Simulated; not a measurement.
# CuAsSe2: relaxation and properties

This session takes CuAsSe2 and sets out to relax cell and atoms and see whether it has a gap, which orbitals make up the states near it and how charge is shared.

Method: DFT PBE, scalar-relativistic, plane waves, PAW.

## 1. Starting point

The structure is trigonal, space group R3m (No. 160). Conventional cell: a = 4.391 Å, b = 4.391 Å, c = 17.571 Å, α = 90.00°, β = 90.00°, γ = 120.00°. Cu (site symmetry 3m) has 4 Se at 2.45 to 2.58 Å as nearest neighbours. As (site symmetry 3m) has 4 Se at 2.40 to 2.59 Å as nearest neighbours. Se (site symmetry 3m) has 1 As at 2.40 Å and 3 Cu at 2.58 Å as nearest neighbours. Se (site symmetry 3m) is surrounded by 1 Cu at 2.45 Å and 3 As at 2.59 Å.

Coordinates:

```xyz
4
Lattice="2.1956 1.2676 5.8571 -2.1956 1.2676 5.8571 0.0000 -2.5353 5.8571" Properties=species:S:1:pos:R:3 pbc="T T T"
Cu    0.0000    0.0000    8.9197
As    0.0000    0.0000    0.0868
Se    0.0000    0.0000   15.2541
Se    0.0000    0.0000    6.4720
```

The structure comes from the Materials Project (structure only).

## 2. Probe: one point at the start

The input, input.yaml:

```yaml
crystal:
  lattice:
    - [2.1956190066, 1.2676412245, 5.8571481732]
    - [-2.1956190066, 1.2676412245, 5.8571481732]
    - [0.0, -2.535282449, 5.8571481732]
  atoms:
    - { symbol: Cu, position: [0.507623, 0.507623, 0.507623], spin: 1.0 }
    - { symbol: As, position: [0.004937, 0.004937, 0.004937] }
    - { symbol: Se, position: [0.868117, 0.868117, 0.868117] }
    - { symbol: Se, position: [0.368323, 0.368323, 0.368323] }
basis:
  ecutwfc: 420
kpoints:
  mp_grid: { grid: [6, 6, 6] }
hamiltonian:
  xc: pbe
scf:
  occupations: { method: gaussian, width: 0.1 }
  lower_state_search: "off"
output:
  forces: true
  stress: true
  eigenvalues: true
  populations: true
magnetization:
  spin_polarized: true
```

Started as:

```
dft run input.yaml --threads 1 --pin off --max-ram 2560MiB --backend cpu --events-out ev --progress --plain --runs-dir out
```

What it wrote (excerpt; [...] marks lines left out):

```text
Warning: RAYON_NUM_THREADS=1 ignored (pool sized by the plan → 1); use --threads N
[...]
Pseudopotentials: kind: paw
Pseudopotential: Cu, paw, valence charge 19, recommended cutoff 420 eV (normal), Cu.paw
Pseudopotential: As, paw, valence charge 15, recommended cutoff 420 eV (normal), As.paw
Pseudopotential: Se, paw, valence charge 16, recommended cutoff 420 eV (normal), Se.paw
Functional definition: PBE
[...]
Crystal: 4 atoms, lattice volume = 97.812 Å³
Basis set: ecut = 420 eV, 1921 PW (Γ), FFT grids on a1−a3, a2−a3, a3, exchange–correlation on 60×60×90 points (8 copies of the dense FFT grid, shifted against one another)
Bands: 41, of which v1, the nominal top of the filled ones, is band 33 counted from 1 (32 counted from 0)
Symmetry: 6 space group operations
Space group: R3m (ITA 160), of the structure as read, at distance tolerance 4.6e-5 Å
Magnetic group: BNS 160.65 (UNI 1295), of the structure as read, at distance tolerance 4.6e-5 Å
k-points: 32 of 216 (time reversal used)
[...]
Starting moments: Σ|m| = 1 μB on 1 of 4 sites
[...]
SCF iter   1: F=—  HF=-22420.032832 eV  |F-HF|=—  |Δ(HF+E_count)|=         —  Δρ=5.60e-2 (↑3.97e-2 ↓5.60e-2)  dr2=2.66e0  dr2_m=1.86e0  M=0.006 μB ∫|m|=0.144 μB  β_m=0.30  ethr=3.10e-3  ⟨swp⟩=6.8  Hψ=9461  notcnv=0
[...]
spin=Collinear: Resta preconditioning applied to the charge; magnetization (m = ρ↑ − ρ↓) channel mixes plain (no charge-response kernel on spin).
[...]
WARN: the starting moments were not kept: the SCF closed with an absolute magnetisation of 1.0e-5 μB, where they sum to 1 μB in size (1 site). That is at most 0.1 of that sum. Measured as dr2_m measures the in/out step, that magnetisation stands 1.1e-11 eV from none, at or under the [...]
SCF converged after 17 iterations
Magnetization: -0.0000 μB (33.0000 up, 33.0000 down)
Absolute magnetization: 0.0000 μB (∫|ρ↑−ρ↓|, with the PAW one-centre terms)
Spin contamination: 0.0000 ħ² per cell (⟨S²⟩ above its minimum at these occupations)
Per-site moments (μB) at R_I (Å): [(-7.226386218182791e-7, 1.0096771664018664), (1.5002935175486202e-6, 0.991701578658315), (-1.3932352494038263e-6, 0.991701578658315), (-1.4166224852268378e-6, 1.0096771664018664)]
Free energy (F): -22419.578266 eV
[...]
E sigma→0 (E₀):  -22419.578207 eV
Entropy (-TS):   -0.000118 eV (-0.030 meV/atom)
Fermi energy:    8.353002 eV
[...]
--- Forces (eV/Å), atoms counted from 1 ---
  atom   1  Cu     0.00000000    -0.00000000    -0.03095669
  atom   2  As     0.00000000     0.00000000    -0.05174250
  atom   3  Se     0.00000000     0.00000000     0.01933952
  atom   4  Se     0.00000000    -0.00000000     0.06335782
[...]
--- Stress (GPa, compression-positive) ---
        0.027228       0.000000       0.000000
        0.000000       0.027228       0.000000
       -0.000000       0.000000       0.051480
  P = ⅓ Tr σ = 0.0353 GPa (0.353 kbar)
--- Band table (eV; the first three rows and the last of 64) ---
[...]
--- Löwdin populations: 4 sites ---
  site symbol       q [e]    m [muB]
     0     Cu     18.4496     0.0000
     1     As     14.7245     0.0000
     2     Se     16.4125    -0.0000
     3     Se     16.1621    -0.0000
  spilling = 0.003807 (of n_electrons = 66.000000)
```

Run time: 28 s. Hardware: 1 thread of an x86-64 CPU, shared host; peak memory 0.53 GiB.

Per atom:

```
atom  Löwdin electrons
 Cu1             18.45
 As2             14.72
 Se3             16.41
 Se4             16.16
```

The Löwdin counts miss 0.25 of the 66 electrons, which the atomic orbitals do not span, so they are no charges.

From the probe: pressure 0.0 GPa, largest force 0.06 eV/Å, gap on this mesh 0.38 eV. By this gap the next run takes a mesh of 9×9×9 and a smearing of 0.02 eV.

## 3. The relaxation

The input, input.yaml:

```yaml
crystal:
  lattice:
    - [2.1956190066, 1.2676412245, 5.8571481732]
    - [-2.1956190066, 1.2676412245, 5.8571481732]
    - [0.0, -2.535282449, 5.8571481732]
  atoms:
    - { symbol: Cu, position: [0.507623, 0.507623, 0.507623] }
    - { symbol: As, position: [0.004937, 0.004937, 0.004937] }
    - { symbol: Se, position: [0.868117, 0.868117, 0.868117] }
    - { symbol: Se, position: [0.368323, 0.368323, 0.368323] }
basis:
  ecutwfc: 420
kpoints:
  mp_grid: { grid: [9, 9, 9] }
hamiltonian:
  xc: pbe
scf:
  occupations: { method: gaussian, width: 0.02 }
output:
  forces: true
  stress: true
  eigenvalues: true
relax:
  adjacent_minimum: "off"
  f_tol: 0.005
  max_steps: 80
  cell: { stress_tol: 0.05 }
```

Started as:

```
dft run input.yaml --threads 1 --pin off --max-ram 2560MiB --backend cpu --events-out ev --progress --plain --runs-dir out
```

What it wrote:

```text
Warning: RAYON_NUM_THREADS=1 ignored (pool sized by the plan → 1); use --threads N
basis.fft_grid_basis auto: the FFT boxes are laid along the combinations [[1, 0, -1], [0, 1, -1], [0, 0, 1]] of the cell's own vectors, 4.391, 4.391 and 6.382 Å long. The dense box has 30×30×45 points. Along the cell's own vectors, as sized, it would have 45×45×45, 2.25 times as many. Of the 6 symmetry operations that the crystal satisfies within crystal.symmetry.tolerance (time reversal apart; of a slab, those that keep its plane) the dense box along the cell's own vectors carries 6, and the one as laid loses 4 of those. basis.fft_grid_basis: typed keeps the cell's own vectors: state it where this run's energies or levels are differenced outside the engine with another run's, or held beside a run that keeps those vectors.
Engine: dft, x86_64-unknown-linux-gnu
[... 5 set-up lines as earlier in the session ...]
  parameter kappa = 0.804
  parameter beta = 0.06672455060314922
  exchange = pbe_x(kappa = kappa, mu = beta*pi^2/3)
  correlation = pbe_c(beta = beta)
Crystal: 4 atoms, lattice volume = 97.812 Å³
Basis set: ecut = 420 eV, 1921 PW (Γ), FFT grids on a1−a3, a2−a3, a3, exchange–correlation on 60×60×90 points (8 copies of the dense FFT grid, shifted against one another)
Bands: 40, of which v1, the nominal top of the filled ones, is band 33 counted from 1 (32 counted from 0)
[... 2 set-up lines as earlier in the session ...]
k-points: 85 of 729 (time reversal used)
Non-local potential: Cu, projectors of the file, l = 0: 3, l = 1: 2, l = 2: 3, l = 3: 1
Non-local potential: As, projectors of the file, l = 0: 2, l = 1: 2, l = 2: 3, l = 3: 1
Non-local potential: Se, projectors of the file, l = 0: 2, l = 1: 2, l = 2: 3, l = 3: 1
PAW form: soft (Blöchl's): semilocal exchange-correlation on the pseudo side does not see the compensation charge
PAW one-centre angular grid: Cu, 590 points (default); XC on 64 Gauss nodes
PAW one-centre angular grid: As, 590 points (default); XC on 64 Gauss nodes
PAW one-centre angular grid: Se, 590 points (default); XC on 64 Gauss nodes
Initial density: superposition of atomic densities (neutral atoms: chi_scale 0, normalization atom), corrected by the library's trained network
Initial wavefunctions: pseudopotential atomic-orbital guess
Functional: x = pbe(κ = 0.804, μ = 0.2195149727645171), c = pbe(β = 0.06672455060314922)
SCF iter   1: F=—  HF=-22419.579950 eV  |F-HF|=—  |Δ(HF+E_count)|=         —  Δρ=1.98e-3  dr2=5.93e-3  ethr=1.77e-3  ⟨swp⟩=6.4  Hψ=12934  notcnv=0
preconditioner: auto → Resta (q_TF=auto, 2.555 Å⁻¹)  ε∞=6.0  [insulator: Δε(μ)=0.385 eV  Ē_g=8.863 eV  σ=0.020 eV  W_gap=1.00  n_scr=28 (ndim 8)  ℏωp=19.9 eV  f_vac=0.134  D(μ)=0.00/eV (n_scr^D=0)  ε∞_Penn≈6.0]
SCF iter   2: F=—  HF=-22419.580213 eV  |F-HF|=—  |Δ(HF+E_count)|=   2.64e-4  Δρ=1.33e-3  dr2=2.07e-3  ethr=8.99e-6  ⟨swp⟩=2.0  Hψ=5616  notcnv=0  defer=223
SCF iter   3: F=—  HF=-22419.581025 eV  |F-HF|=—  |Δ(HF+E_count)|=   8.12e-4  Δρ=2.54e-3  dr2=4.64e-3  ethr=3.13e-6  ⟨swp⟩=2.0  Hψ=6302  notcnv=0  defer=223  recentre
SCF iter   4: F=—  HF=-22419.580270 eV  |F-HF|=—  |Δ(HF+E_count)|=   7.55e-4  Δρ=4.57e-4  dr2=2.59e-4  ethr=3.13e-6  ⟨swp⟩=2.0  Hψ=6294  notcnv=0  defer=223
SCF iter   5: F=—  HF=-22419.580320 eV  |F-HF|=—  |Δ(HF+E_count)|=   5.04e-5  Δρ=1.48e-4  dr2=4.04e-5  ethr=3.92e-7  ⟨swp⟩=2.0  Hψ=4066  notcnv=0  defer=223
SCF iter   6: F=—  HF=-22419.580360 eV  |F-HF|=—  |Δ(HF+E_count)|=   3.91e-5  Δρ=5.65e-5  dr2=5.18e-6  ethr=6.12e-8  ⟨swp⟩=2.0  Hψ=4337  notcnv=0  defer=223
SCF iter   7: F=—  HF=-22419.580366 eV  |F-HF|=—  |Δ(HF+E_count)|=   6.01e-6  Δρ=2.18e-5  dr2=5.82e-7  ethr=7.85e-9  ⟨swp⟩=2.1  Hψ=4519  notcnv=0  defer=223
SCF iter   8: F=-22419.580366 eV  HF=-22419.580366 eV  |F-HF|=5.35e-9  |Δ(HF+E_count)|=   9.21e-7  Δρ=7.79e-6  dr2=6.93e-8  ethr=1.52e-10  ⟨swp⟩=7.6  Hψ=16471  notcnv=0
SCF 1 converged in 8 iterations: F = -22419.580366 eV  dr2 = 6.93e-8
relax step   1: F+E_penalty+E_count = -22419.58036646 eV  Δ(F+E_penalty+E_count) = +0.000e0 eV  max|allowed force component| = 3.308e-2 eV/Å  Δτ_max = 0.0000 Å  P = +0.032 GPa  Ω = 97.812 Å³  (8 SCF iters, dr2 threshold 1.00e-7 eV, accepted)
Crystal: 4 atoms, lattice volume = 98.037 Å³
Basis set: ecut = 420 eV, 1927 PW (Γ), FFT grids on a1−a3, a2−a3, a3, exchange–correlation on 60×60×90 points (8 copies of the dense FFT grid, shifted against one another)
Initial density: handed on by an earlier stage of this run
Initial wavefunctions: those handed on with the density
iter 1 solved again at ethr=2.59e-7 eV; its pass at ethr=3.10e-3 eV (dr2=1.71e-4 eV) is discarded
SCF iter   1: F=—  HF=-22419.580664 eV  |F-HF|=—  |Δ(HF+E_count)|=         —  Δρ=3.79e-4  dr2=1.80e-4  ethr=2.59e-7  ⟨swp⟩=2.0  Hψ=15379  notcnv=0
preconditioner: auto → Resta (q_TF=auto, 2.554 Å⁻¹)  ε∞=6.0  [insulator: Δε(μ)=0.375 eV  Ē_g=8.854 eV  σ=0.020 eV  W_gap=1.00  n_scr=28 (ndim 8)  ℏωp=19.8 eV  f_vac=0.137  D(μ)=0.00/eV (n_scr^D=0)  ε∞_Penn≈6.0]
SCF iter   2: F=—  HF=-22419.580642 eV  |F-HF|=—  |Δ(HF+E_count)|=   2.18e-5  Δρ=3.17e-4  dr2=6.31e-5  ethr=2.59e-7  ⟨swp⟩=2.0  Hψ=4043  notcnv=0
SCF iter   3: F=—  HF=-22419.580636 eV  |F-HF|=—  |Δ(HF+E_count)|=   5.75e-6  Δρ=2.68e-4  dr2=6.59e-5  ethr=9.57e-8  ⟨swp⟩=2.0  Hψ=6205  notcnv=0
SCF iter   4: F=—  HF=-22419.580625 eV  |F-HF|=—  |Δ(HF+E_count)|=   1.18e-5  Δρ=5.26e-5  dr2=2.92e-6  ethr=9.57e-8  ⟨swp⟩=2.0  Hψ=4048  notcnv=0
SCF iter   5: F=—  HF=-22419.580625 eV  |F-HF|=—  |Δ(HF+E_count)|=   9.22e-8  Δρ=1.61e-5  dr2=3.76e-7  ethr=4.42e-9  ⟨swp⟩=2.0  Hψ=4326  notcnv=0
SCF iter   6: F=—  HF=-22419.580625 eV  |F-HF|=—  |Δ(HF+E_count)|=   1.13e-8  Δρ=9.52e-6  dr2=9.88e-8  ethr=5.70e-10  ⟨swp⟩=2.0  Hψ=5865  notcnv=0
SCF iter   7: F=-22419.580625 eV  HF=-22419.580625 eV  |F-HF|=5.54e-9  |Δ(HF+E_count)|=   5.40e-8  Δρ=3.36e-6  dr2=1.12e-8  ethr=1.04e-10  ⟨swp⟩=4.1  Hψ=11900  notcnv=0
SCF 2 converged in 7 iterations: F = -22419.580625 eV  dr2 = 1.12e-8
relax step   2: F+E_penalty+E_count = -22419.58062471 eV  Δ(F+E_penalty+E_count) = -2.582e-4 eV  max|allowed force component| = 2.007e-2 eV/Å  Δτ_max = 0.0047 Å  P = +0.006 GPa  Ω = 98.037 Å³  energy of the carried Pulay correction = -3.782e-5 eV  (7 SCF iters, dr2 threshold 6.84e-8 eV, accepted)
Crystal: 4 atoms, lattice volume = 98.103 Å³
iter 1 solved again at ethr=9.10e-8 eV; its pass at ethr=3.10e-3 eV (dr2=6.01e-5 eV) is discarded
SCF iter   1: F=—  HF=-22419.580695 eV  |F-HF|=—  |Δ(HF+E_count)|=         —  Δρ=2.54e-4  dr2=6.25e-5  ethr=9.10e-8  ⟨swp⟩=2.1  Hψ=13137  notcnv=0
preconditioner: auto → Resta (q_TF=auto, 2.554 Å⁻¹)  ε∞=6.0  [insulator: Δε(μ)=0.374 eV  Ē_g=8.854 eV  σ=0.020 eV  W_gap=1.00  n_scr=28 (ndim 8)  ℏωp=19.8 eV  f_vac=0.137  D(μ)=0.00/eV (n_scr^D=0)  ε∞_Penn≈6.0]
SCF iter   2: F=—  HF=-22419.580693 eV  |F-HF|=—  |Δ(HF+E_count)|=   1.42e-6  Δρ=2.06e-4  dr2=2.97e-5  ethr=9.10e-8  ⟨swp⟩=2.0  Hψ=4095  notcnv=0
SCF iter   3: F=—  HF=-22419.580690 eV  |F-HF|=—  |Δ(HF+E_count)|=   2.89e-6  Δρ=1.43e-4  dr2=1.76e-5  ethr=4.50e-8  ⟨swp⟩=2.0  Hψ=6205  notcnv=0
SCF iter   4: F=—  HF=-22419.580686 eV  |F-HF|=—  |Δ(HF+E_count)|=   4.42e-6  Δρ=2.40e-5  dr2=8.05e-7  ethr=2.66e-8  ⟨swp⟩=2.0  Hψ=4038  notcnv=0
SCF iter   5: F=—  HF=-22419.580686 eV  |F-HF|=—  |Δ(HF+E_count)|=   5.99e-8  Δρ=8.59e-6  dr2=7.71e-8  ethr=1.22e-9  ⟨swp⟩=2.0  Hψ=4304  notcnv=0
SCF iter   6: F=-22419.580686 eV  HF=-22419.580686 eV  |F-HF|=3.80e-9  |Δ(HF+E_count)|=   1.50e-9  Δρ=2.08e-6  dr2=8.65e-9  ethr=3.82e-11  ⟨swp⟩=4.0  Hψ=11946  notcnv=0
SCF 3 converged in 6 iterations: F = -22419.580686 eV  dr2 = 8.65e-9
relax step   3: F+E_penalty+E_count = -22419.58068577 eV  Δ(F+E_penalty+E_count) = -6.106e-5 eV  max|allowed force component| = 3.890e-3 eV/Å  Δτ_max = 0.0041 Å  P = -0.005 GPa  Ω = 98.103 Å³  energy of the carried Pulay correction = -4.889e-5 eV  (6 SCF iters, dr2 threshold 2.52e-8 eV, accepted)
Initial wavefunctions: pseudopotential atomic-orbital guess (no wavefunctions were taken with the density)
iter 1 solved again at ethr=1.36e-7 eV; its pass at ethr=3.10e-3 eV (dr2=9.01e-5 eV) is discarded
SCF iter   1: F=—  HF=-22419.579800 eV  |F-HF|=—  |Δ(HF+E_count)|=         —  Δρ=1.88e-4  dr2=7.90e-7  ethr=1.36e-7  ⟨swp⟩=3.0  Hψ=20882  notcnv=0
preconditioner: auto → Resta (q_TF=auto, 2.554 Å⁻¹)  ε∞=6.0  [insulator: Δε(μ)=0.374 eV  Ē_g=8.856 eV  σ=0.020 eV  W_gap=1.00  n_scr=28 (ndim 8)  ℏωp=19.8 eV  f_vac=0.137  D(μ)=0.00/eV (n_scr^D=0)  ε∞_Penn≈6.0]
SCF iter   2: F=—  HF=-22419.580498 eV  |F-HF|=—  |Δ(HF+E_count)|=   6.97e-4  Δρ=9.52e-5  dr2=2.16e-7  ethr=1.20e-9  ⟨swp⟩=2.0  Hψ=4895  notcnv=0
SCF iter   3: F=—  HF=-22419.580729 eV  |F-HF|=—  |Δ(HF+E_count)|=   2.32e-4  Δρ=3.26e-5  dr2=5.37e-7  ethr=3.28e-10  ⟨swp⟩=2.0  Hψ=6205  notcnv=0  recentre
SCF iter   4: F=—  HF=-22419.580736 eV  |F-HF|=—  |Δ(HF+E_count)|=   6.31e-6  Δρ=3.81e-6  dr2=4.91e-9  ethr=3.28e-10  ⟨swp⟩=2.0  Hψ=6205  notcnv=0
SCF iter   5: F=—  HF=-22419.580736 eV  |F-HF|=—  |Δ(HF+E_count)|=   2.85e-7  Δρ=9.05e-7  dr2=1.54e-9  ethr=7.43e-12  ⟨swp⟩=2.1  Hψ=4322  notcnv=0
SCF iter   6: F=—  HF=-22419.580736 eV  |F-HF|=—  |Δ(HF+E_count)|=   1.02e-9  Δρ=3.34e-7  dr2=2.34e-10  ethr=2.33e-12  ⟨swp⟩=2.0  Hψ=4330  notcnv=0
SCF iter   7: F=—  HF=-22419.580736 eV  |F-HF|=—  |Δ(HF+E_count)|=  7.24e-10  Δρ=4.44e-7  dr2=1.35e-10  ethr=1.00e-12  ⟨swp⟩=2.0  Hψ=4452  notcnv=0
SCF iter   8: F=-22419.580736 eV  HF=-22419.580736 eV  |F-HF|=1.09e-11  |Δ(HF+E_count)|=  1.46e-11  Δρ=5.96e-8  dr2=3.00e-12  ethr=1.00e-12  ⟨swp⟩=3.0  Hψ=12183  notcnv=0
SCF 4 converged in 8 iterations: F = -22419.580736 eV  dr2 = 3.00e-12
relax step   4: F+E_penalty+E_count = -22419.58073595 eV  Δ(F+E_penalty+E_count) = -5.019e-5 eV  max|allowed force component| = 3.877e-3 eV/Å  Δτ_max = 0.0000 Å  P = -0.005 GPa  Ω = 98.103 Å³  stress off target by 2.47e-2 GPa  SCF on the basis re-selected at this cell (its energy is not comparable with the rows above)  (8 SCF iters)
basis re-selected at this cell: Δ(F+E_penalty+E_count) = -5.019e-5 eV, ΔP = -0.000 GPa vs the last step (what re-selecting the basis moved, of the pressure what is left beyond the Pulay correction that the steps carried, after the strain that the cell walked since its last selection, with what the two solves' SCF thresholds leave and, on support functions, any second-order correction that the steps lacked; it is no measure of the basis error at this ecutwfc). This SCF's stress stands 2.47e-2 GPa from its target on what of the cell is left free (relax.cell.stress_tol is 5.00e-2 GPa) and its largest allowed force component is 3.88e-3 eV/Å (relax.f_tol is 5.00e-3 eV/Å): within both
SCF converged after 8 iterations
Free energy (F): -22419.580736 eV
Harris-Foulkes:  -22419.580736 eV  (|F-HF|=1.09e-11)
Internal energy: -22419.580736 eV  (E = F + TS)
E sigma→0 (E₀):  -22419.580736 eV
Fermi energy:    8.306946 eV
--- Per-component energies (eV) ---
  E_band       = -1574.700278
  E_kinetic    = 636.257686
  E_local      = -12572.022303  (includes V_loc(G=0)·N_el)
  E_nonlocal   = -1460.193861
  E_hartree    = 6003.586941
  E_xc         = -374.003765
  E_vxc        = -386.685013  (∫ρ·V_xc dr)
  E_paw        = -7329.810809  (= ΣΔE_a)
  E_vpaw       = 200.770379  (= ΣTr[D̂ρ^β])
  E_aug_tail   = -0.000910  (compensation charges beyond the density's cutoff)
  E_ewald      = -7323.393714
  E_smearing   = -0.000000  (= −TS)
  E_closure    = -0.000000  (closes the sum)
  Σ components = -22419.580736   (vs F -22419.580736, Δ=0.00e0)
--- Forces (eV/Å), atoms counted from 1 ---
  atom   1  Cu    -0.00000000     0.00000000    -0.00309744
  atom   2  As     0.00000000    -0.00000000    -0.00170118
  atom   3  Se     0.00000000     0.00000000     0.00387671
  atom   4  Se    -0.00000000     0.00000000     0.00092209
  max |Σ_I F_I| component: 1.81e-7 eV/Å
--- Stress (GPa, compression-positive) ---
        0.004855       0.000000      -0.000000
        0.000000       0.004855       0.000000
       -0.000000       0.000000      -0.024704
  P = ⅓ Tr σ = -0.0050 GPa (-0.050 kbar)
--- Band table (eV; the first three rows and the last of 85) ---
  k-point 0: bands = ["-103.6116", "-61.0737", "-60.9831", "-60.9831", "-40.4059", "-40.4059", "-40.2916", "-40.2916", "-40.2578", "-40.0438", "-39.9982", "-39.9982", "-39.8796", "-39.8796", "-28.7038", "-28.7038", "-28.6556", "-28.6556", "-28.6504", "-7.1743", "-5.0851", "-1.1535", "3.2802", "3.6845", "3.6845", "4.8344", "4.8344", "5.0939", "6.1156", "6.1156", "7.4566", "7.7692", "7.7692", "8.6098", "8.6098", "9.1840", "11.0198", "13.0543", "13.0543", "14.1912"]
  k-point 1: bands = ["-103.6116", "-61.0737", "-60.9831", "-60.9831", "-40.4059", "-40.4058", "-40.2916", "-40.2916", "-40.2578", "-40.0438", "-39.9982", "-39.9982", "-39.8796", "-39.8796", "-28.7038", "-28.7038", "-28.6557", "-28.6556", "-28.6504", "-7.0922", "-5.0854", "-1.3367", "2.8248", "3.5729", "4.1904", "4.8363", "4.8930", "5.0458", "6.1306", "6.1373", "7.2544", "7.3927", "7.6155", "8.7098", "8.9041", "9.7949", "10.9329", "12.9770", "13.3341", "14.6559"]
  k-point 2: bands = ["-103.6116", "-61.0737", "-60.9831", "-60.9831", "-40.4059", "-40.4058", "-40.2916", "-40.2916", "-40.2578", "-40.0438", "-39.9982", "-39.9982", "-39.8796", "-39.8796", "-28.7039", "-28.7036", "-28.6557", "-28.6557", "-28.6503", "-6.8555", "-5.1074", "-1.8045", "2.5864", "3.3197", "4.1146", "4.8055", "4.8647", "5.4569", "6.1723", "6.1907", "6.7873", "7.0896", "7.2805", "9.0063", "9.6468", "10.6412", "10.8945", "13.1124", "14.0449", "15.1246"]
  k-point 84: bands = ["-103.6116", "-61.0737", "-60.9831", "-60.9831", "-40.4059", "-40.4058", "-40.2916", "-40.2916", "-40.2578", "-40.0438", "-39.9982", "-39.9982", "-39.8796", "-39.8796", "-28.7038", "-28.7038", "-28.6557", "-28.6556", "-28.6504", "-6.9243", "-5.4501", "-1.0956", "3.3693", "3.5642", "4.2024", "4.7151", "4.8403", "4.9261", "6.1667", "6.1785", "6.5939", "7.2519", "7.3819", "8.8969", "9.2358", "10.1271", "10.9421", "13.5117", "14.0607", "14.3244"]
--- Relaxed structure (3 steps of the walk, 3 accepted, 1 SCFs on fresh bases) ---
  F+E_penalty+E_count = -22419.58073595 eV   max|allowed force component| = 3.877e-3 eV/Å   (the final SCF, on the basis selected at the relaxed cell)
  cell:  # Å, volume = 98.1034 Å³
    - [2.195774168902926, 1.2677308074957307, 5.873783943220827]
    - [-2.195774168902926, 1.2677308074957307, 5.873783943220827]
    - [-4.945497850931043e-34, -2.535461614991461, 5.873783943220827]
  atoms:
    - { symbol: Cu, position: [0.5071551947413009, 0.5071551947413009, 0.5071551947413008] }
    - { symbol: As, position: [0.004734502767926165, 0.004734502767926165, 0.004734502767926166] }
    - { symbol: Se, position: [0.8684025699133335, 0.8684025699133335, 0.8684025699133334] }
    - { symbol: Se, position: [0.36870773257743933, 0.36870773257743933, 0.3687077325774393] }
```

Run time: 83 s. Hardware: 1 thread of an x86-64 CPU, shared host; peak memory 0.61 GiB.

Step by step:

| step | E - E(step 1) (eV/cell) | largest force component (eV/Å) | pressure (GPa) | volume (Å³) |
| --- | --- | --- | --- | --- |
| 1 | 0.0000 | 0.0331 | 0.03 | 97.81 |
| 2 | -0.0003 | 0.0201 | 0.01 | 98.04 |
| 3 | -0.0003 | 0.0039 | 0.00 | 98.10 |
| 4 | -0.0004 | 0.0039 | 0.00 | 98.10 |

Step 1 is the start. Step 4 repeats the geometry before it on a plane-wave basis chosen anew for that cell, so its energy need not be comparable with the rows above.

Lengths and angles in the start's conventional setting:

|  | before | after | change |
| --- | --- | --- | --- |
| a (Å) | 4.391 | 4.392 | 0.0 % |
| b (Å) | 4.391 | 4.392 | 0.0 % |
| c (Å) | 17.571 | 17.621 | +0.3 % |
| volume (Å³/atom) | 24.45 | 24.53 | +0.3 % |
| shortest distance (Å) | 2.404 | 2.402 | -0.1 % |
| space group (0.01 Å) | R3m | R3m | same |

The run keeps the 6 symmetry operations of the start, so it could not have lowered the symmetry.

(Part 1 of 2 ends here.)
